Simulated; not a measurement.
Input and command of a calculation (plane waves; scalar-relativistic PAW potentials unless the input names others):

```yaml
crystal:
  lattice:
    - [1.1954662422, 0.6902027567, 7.0386793458]
    - [-1.1954662422, 0.6902027567, 7.0386793458]
    - [0.0, -1.3804055135, 7.0386793458]
  atoms:
    - { symbol: C, position: [0.0811523517, 0.0811523517, 0.0811523517] }
    - { symbol: C, position: [0.9188476483, 0.9188476483, 0.9188476483] }
    - { symbol: C, position: [0.2521616043, 0.2521616043, 0.2521616043] }
    - { symbol: C, position: [0.7478383957, 0.7478383957, 0.7478383957] }
basis:
  ecutwfc: 420
kpoints:
  mp_grid: { grid: [18, 18, 18] }
hamiltonian:
  xc: pbe
  dispersion: d3bj
scf:
  occupations: { method: gaussian, width: 0.03 }
  max_iter: 5
output:
  forces: true
  eigenvalues: true
  stress: true
```

```bash
dft run input.yaml --threads 2 --pin off --max-ram 5120MiB --backend cpu --events-out ev --progress --plain --runs-dir out
```

Abridged log:
```
Basis set: ecut = 420 eV, 641 PW (Γ), FFT grids on a1−a3, a2−a3, a3, exchange–correlation on 32×32×96 points (8 copies of the dense FFT grid, shifted against one another)
Bands: 12, of which v1, the nominal top of the filled ones, is band 8 counted from 1 (7 counted from 0)
Symmetry: 12 space group operations
k-points: 580 of 5832
SCF iter   1: F=—  HF=-1004.036588 eV  |F-HF|=—  |Δ(HF+E_count)|=         —  Δρ=2.40e-3  dr2=2.20e-3  ethr=1.77e-3  ⟨swp⟩=6.3  Hψ=40513  notcnv=0
SCF iter   2: F=—  HF=-1004.037244 eV  |F-HF|=—  |Δ(HF+E_count)|=   6.56e-4  Δρ=1.07e-3  dr2=3.00e-4  ethr=1.38e-5  ⟨swp⟩=2.6  Hψ=17313  notcnv=0
SCF iter   3: F=—  HF=-1004.037585 eV  |F-HF|=—  |Δ(HF+E_count)|=   3.41e-4  Δρ=4.25e-4  dr2=1.42e-4  ethr=1.88e-6  ⟨swp⟩=2.9  Hψ=38584  notcnv=0
SCF iter   4: F=—  HF=-1004.037575 eV  |F-HF|=—  |Δ(HF+E_count)|=   1.04e-5  Δρ=1.94e-4  dr2=5.10e-6  ethr=8.90e-7  ⟨swp⟩=2.5  Hψ=35521  notcnv=0
SCF iter   5: F=—  HF=-1004.037534 eV  |F-HF|=—  |Δ(HF+E_count)|=   4.02e-5  Δρ=2.94e-5  dr2=2.23e-7  ethr=3.19e-8  ⟨swp⟩=1.7  Hψ=26433  notcnv=0
```

Question: Find the fault.

Answer: The fault is too few SCF iterations (scf.max_iter: not typed → 5, the first being the value of the sound run). Setting it back cures it. The log, from which this was withheld above, says: «Error: did not converge after 5 iterations: dr2 = 2.23e-7 (threshold 1.00e-7), under the density mixer `msr1`, which `scf.mixing.algorithm: auto` chose by the deck's other keys (type `scf.mixing.algorithm: msr1` to keep it); raise `scf.max_iter`, which need not help a stalled SCF, or adjust the mixing (`scf.mixing`) or, under a smearing, its width (`scf.occupations.width` …» The run stopped without converging. A reference run from the same start on usual settings converged with pressure 29.13 GPa, largest force 0.003 eV/Å, gap on the mesh 0.21 eV.

It took 5 s on 2 threads of Intel(R) Xeon(R) Processor @ 2.70GHz (shared host), peak memory 0.46 GiB.